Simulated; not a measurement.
## MoCl$_{3}$: constraining the magnetisation

MoCl$_{3}$ is taken as a measured crystal structure (space group C2/m), 8 atoms in the cell. Sizeable forces remain on the atoms, so the positions aren't those of the computed minimum. Source: COD entry 5910110, which need not be the ambient phase.

```xyz
8
Lattice="3.0460 -4.8725 0.0000 3.0460 4.8725 0.0000 -1.9609 0.0000 5.9883" Properties=species:S:1:pos:R:3 pbc="T T T"
Mo    3.0460    3.4916    0.0000
Mo    3.0460   -3.4916    0.0000
Cl    3.9550   -1.6566    1.3354
Cl    0.1760   -1.6566    4.6529
Cl    0.1760    1.6566    4.6529
Cl    3.9550    1.6566    1.3354
Cl    1.0832    0.0000    1.6408
Cl    3.0479    0.0000    4.3475
```

Site labels below count the atoms in this order, from 1.

The calculation used DFT, PBE+U, PAW, plane waves, scalar-relativistic.

```json
{
  "Hubbard term (Dudarev form)": "U − J = 2 eV on Mo d, on Löwdin-orthonormalised all-electron atomic orbitals",
  "Plane-wave cutoff": "420 eV",
  "k-point mesh": "5×5×4 (Γ-centred)",
  "Occupations": "Fermi–Dirac smearing, 0.05 eV",
  "Valence electrons": "70"
}
```

Moments by site are taken inside atomic spheres; the rest lies between them.

A static U favours moments and orbital order; the result depends on U and need not be the measured state.

For a metal this mesh leaves errors of several meV/atom.

The total moment of the cell is held fixed (separate Fermi levels for the two spins), shared at the start among the Mo atoms with one sign; no search for lower states follows. Energies are free energies per cell above the lowest run, the runs with a free moment included. A row is the solution that its start led to, not a proven minimum at that M. The run at M = 0 starts without moments and gives the spin-unpolarised solution; a state with cancelling moments wasn't tried, and may lie lower. The program warns that the SCF threshold is loose for stress, so pressures can be off by 0.1 GPa or more.

The run at M = 4.00 μB took 11 s on 2 threads of x86-64 server CPU, with other jobs on the host, peak memory 0.87 GiB.

```
fixed M (μB/cell)  F − F(lowest) (meV/cell)  moments of Mo1 Mo2 (μB)  pressure (GPa)
             0.00                      1347                0.00 0.00            -1.2
             2.00                       569                0.69 0.69             0.5
             4.00                         0                1.36 1.36             2.8
             6.00                      1028                2.00 2.00             7.0
```

The lowest fixed-moment run is the one at M = 4.00 μB (0 meV). With the constraint released: “parallel moments, free total moment [Mo1 2.00, Mo2 2.00 μB]” ends at 4.00 μB, 0 meV; “parallel moments scaled by 0.1, free total moment [Mo1 0.20, Mo2 0.20 μB]” ends at 2.01 μB, 569 meV. No free run was started from opposed moments.
